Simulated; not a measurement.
In₂O₃ — quadrupolar parameters

The cell is a structure deposited in the COD, ions relaxed with PBE at fixed cell.

Space group R-3c:H (No. 167); a = 5.4870, c = 14.5100 Å, γ = 120.00°.

```
site  Wyckoff  site symmetry       x       y       z
  In      12c             3.  0.0000  0.0000  0.8579
   O      18e             .2  0.9626  0.3333  0.0833
```

One atom of each set is listed; the run and its k-mesh use a cell of 10 atoms with edges of 5.78, 5.78, 5.78 Å.

Method: Kohn–Sham DFT, PBE, plane waves and PAW, scalar-relativistic, 420 eV cutoff, Γ-centred 4×4×4 k-points, Fermi–Dirac smearing 0.02 eV.

V_zz is the principal component of the electric field gradient with the largest magnitude, η = (V_xx − V_yy)/V_zz and C_Q = eQV_zz/h. ν_Q = 3|C_Q|/[2I(2I − 1)].

In-115: I = 9/2, Q = 772.0 mb; ¹⁷O: I = 5/2, Q = -25.58 mb. Q values from Pyykkö, Mol. Phys. 116, 1328 (2018).

| site | atoms | first shell | C_Q (MHz) | η | ν_Q (MHz) |
| --- | --- | --- | --- | --- | --- |
| In | 4 | 6 O at 2.12–2.26 Å | 89.9 | 0.00 | 3.75 |
| O | 6 | 4 In at 2.12–2.26 Å | 2.73 | 0.56 | 0.409 |

An axis of threefold or higher order runs through In, so V_zz lies along it and η is zero.

At this cell the PBE pressure is 8 GPa, so with PBE the cell would grow if it were relaxed. Without spin–orbit coupling (the program notes it for In) the gradients can shift by some per cent, and by up to a factor of two, as the program warns.

The relaxation (3 steps) took 17 s of wall time (17 s of CPU time) and 0.46 GiB at its peak, on 1 thread of Arm Neoverse V2 (aarch64; 8 cores open to the job, memory cap 3.0 GiB, no GPU), a shared host with a load of 0.7 a core.
